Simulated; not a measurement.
**Two inputs for NaCrH₈N₂F₆**

This input was run with an electronic-structure code:

```yaml
crystal:
  lattice:
    - [0.0, 4.3181, 4.3181]
    - [4.3181, 0.0, 4.3181]
    - [4.3181, 4.3181, 0.0]
  atoms:
    - { symbol: Na, position: [0.5, 0.5, 0.5] }
    - { symbol: Cr, position: [0.0, 0.0, 0.0], spin: 3.0 }
    - { symbol: H, position: [0.1813693333, 0.1813693333, 0.455892] }
    - { symbol: H, position: [0.1813693333, 0.455892, 0.1813693333] }
    - { symbol: H, position: [0.455892, 0.1813693333, 0.1813693333] }
    - { symbol: H, position: [0.1813693333, 0.1813693333, 0.1813693333] }
    - { symbol: H, position: [0.8186306667, 0.8186306667, 0.8186306667] }
    - { symbol: H, position: [0.8186306667, 0.8186306667, 0.544108] }
    - { symbol: H, position: [0.544108, 0.8186306667, 0.8186306667] }
    - { symbol: H, position: [0.8186306667, 0.544108, 0.8186306667] }
    - { symbol: "N", position: [0.25, 0.25, 0.25] }
    - { symbol: "N", position: [0.75, 0.75, 0.75] }
    - { symbol: F, position: [0.774465, 0.225535, 0.774465] }
    - { symbol: F, position: [0.225535, 0.774465, 0.774465] }
    - { symbol: F, position: [0.774465, 0.774465, 0.225535] }
    - { symbol: F, position: [0.225535, 0.225535, 0.774465] }
    - { symbol: F, position: [0.225535, 0.774465, 0.225535] }
    - { symbol: F, position: [0.774465, 0.225535, 0.225535] }
magnetization:
  spin_polarized: true
kpoints:
  mp_grid: { grid: [4, 4, 4] }
scf:
  occupations: { method: fermi_dirac, width: 0.02 }
  mixing: { preconditioner: kerker }
hamiltonian:
  xc: pbe
  pseudopotentials: { kind: paw }
output:
  forces: true
  stress: true
  populations: true
  efg:
    quadrupole_moments_barn: { Na: 0.104, Cr: -0.15, H: 0.00285783, "N": 0.02044 }
    contact_densities: true
basis:
  ecutwfc: "18.4 Ry"
```

It converged. Of its output the block on the nuclei alone is shown, without the SCF iterations, energies, forces and stress (one atom of each set):

```
--- PAW observables at the nuclei: V_zz in 10²¹ V/m², potentials from the cell's mean, atoms counted from 1 ---
  atom   1  Na V_zz =    -0.000000   η = 0.0000   by run symmetry: forbidden   C_q = -0.0000 MHz
            electrostatic potential = -974.528606 V   contact ρ = 5903.786982 e/Å³   contact ρ_s (e/Å³): all electrons -0.028292, valence -0.027362
  atom   2  Cr V_zz =    +0.000000   η = 0.0000   by run symmetry: forbidden   C_q = -0.0000 MHz
            electrostatic potential = -2847.402473 V   contact ρ = 76319.029492 e/Å³   contact ρ_s (e/Å³): all electrons -2.758569, valence +1.746744
  atom   3  H  V_zz =    +2.888220   η = 0.0000   by run symmetry: allowed   C_q = +0.1996 MHz
            electrostatic potential = -34.199688 V   contact ρ = 2.969838 e/Å³   contact ρ_s (e/Å³): all electrons +0.000300, valence +0.000265
  atom  11  N  V_zz =    -0.000000   η = 0.0000   by run symmetry: forbidden   C_q = -0.0000 MHz
            electrostatic potential = -504.910875 V   contact ρ = 1411.200821 e/Å³   contact ρ_s (e/Å³): all electrons -0.004872, valence -0.005598
  atom  13  F  V_zz =    +7.380906   η = 0.0000   by run symmetry: allowed
            electrostatic potential = -729.903093 V   contact ρ = 3128.667802 e/Å³   contact ρ_s (e/Å³): all electrons +0.034422, valence +0.063450
```

Q: Can these gradients be trusted, and how do they compare with a run on standard settings?

A: Not as converged values. Against the standard input the change is `scf.mixing.preconditioner`: not typed → kerker; `basis.ecutwfc`: not typed → 18.4 Ry. A site carries the number of its first atom; V_zz in 10²¹ V/m².

| site | atom | V_zz standard | η standard | V_zz here | η here |
| --- | --- | --- | --- | --- | --- |
| H | 3 | 3.16 | 0.00 | 2.89 | 0.00 |
| F | 13 | 8.43 | 0.00 | 7.38 | 0.00 |

The largest change of V_zz is on F, from 8.43 to 7.38. In per cent, |V_zz| changes by -9 on H, -12 on F (all sites that start above 0.5). Sites without a gradient aren't listed. At these positions the changed run has forces up to 0.9 eV/Å, so its atoms aren't at their own equilibrium. SCF iterations: 12 and 14. New warnings: cutoff below recommended. In the changed run the cutoff of 250 eV lies below the one recommended for these PAW files, so its values aren't converged ones.

On the reference run: The largest force is 0.3 eV/Å, so the atoms aren't at the calculated equilibrium and relaxing them would move these values. The lattice is static: at room temperature ammonium may turn and average the couplings of its hydrogen. All moments are parallel here, as the start or the cell imposes; many such compounds order antiparallel, where fields and spin densities carried over to other atoms largely cancel. The magnetic order is the one that the run reached from its start moments, not necessarily the measured one.

Cost: of two timed runs behind this (inputs of 18 atoms), the shorter took 14 s of wall time and the longer 23 s, on one thread of Arm Neoverse V2. Launch command: `dft run input.yaml --threads 1 --pin off --max-ram 2560MiB --backend cpu --events-out ev --progress --plain --runs-dir out`. The hosts were shared, and the program was a development build.
